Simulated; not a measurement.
# InP: F interstitial

Level of theory: DFT PBE, scalar-relativistic, plane waves, PAW. (420 eV cutoff, 2×2×2 k-mesh, shifted by half a step, Gaussian smearing of 0.02 eV, collinear spin in charge 0 alone)

Host crystal, relaxed:

```yaml
crystal:
  lattice:
    - [0.00000, 2.97989, 2.97989]
    - [2.97989, 0.00000, 2.97989]
    - [2.97989, 2.97989, 0.00000]
  atoms:
    - { symbol: In, position: [0.00000, 0.00000, 0.00000] }
    - { symbol: P, position: [0.25000, 0.25000, 0.25000] }
```

Supercell of 32 atoms, rows in host cell vectors: 3 -1 -1; -1 3 -1; -1 -1 3. Atoms relax at the host's cell, keeping the symmetry that the supercell leaves at the site. The cell is small, so energies carry finite-size errors of tenths of an eV. The host's Kohn–Sham gap is 0.44 eV. Atoms are taken from and returned to the elements' standard states. Charged cells are corrected for image charges with the computed static dielectric tensor (mean 15.1) and aligned with the host's potential at far atoms (alignment terms reach 0.14 eV). No band-filling term is added, and the Fermi level counts from the host's valence band top.

Defect: F interstitial at (0.750, 0.750, 0.750) of the host cell.

(1) What is the formation energy of the neutral defect?

(2) Does the neutral defect carry a moment, and how do its surroundings relax?

(3) Charges 0, -1 were computed. Which is stable where in the gap?

Results:

(1) -1.51 eV.

(2) It changes the cell's moment by 1.00 μB. The nearest neighbours before are 4 In at 2.58 Å, 6 P at 2.98 Å; after relaxation the atoms near the site are 4 In at 2.45 Å, 6 P at 3.06 Å; the largest move is 0.13 Å.

(3) Among the charges computed the stable one is -1 at the valence band top and stays so across the gap. In charge 0 the extra carrier would gain by moving to a band edge of the host, so it isn't bound in the gap. In charge 0 the cell has partly filled bands: a level of the defect may be part filled, the carrier may sit in the host's bands, or levels may cross between the k points, so transitions that involve it are doubtful. Other sites of the defect weren't tried. Levels between neighbouring charges: (0/-1) -0.33 eV.

Cost: 6 of the runs behind this needed 3.8 s to 2.5 min of wall time each (median 21 s), on 1 to 4 threads of Arm Neoverse V1 or Arm Neoverse V2 (where recorded). Of these: PBE single point (32 atoms), 11 s on 4 threads; PBE relaxation (2 runs, 33 atoms), 39 s to 2.5 min each on 4 threads. Launch command of the longest: `dft run input.yaml --threads 4 --pin off --max-ram 6144MiB --backend cpu --events-out ev --progress --plain --runs-dir out`. Each time covers all that its run computed. Some machines were shared, so the times are rough. The program was a development build.
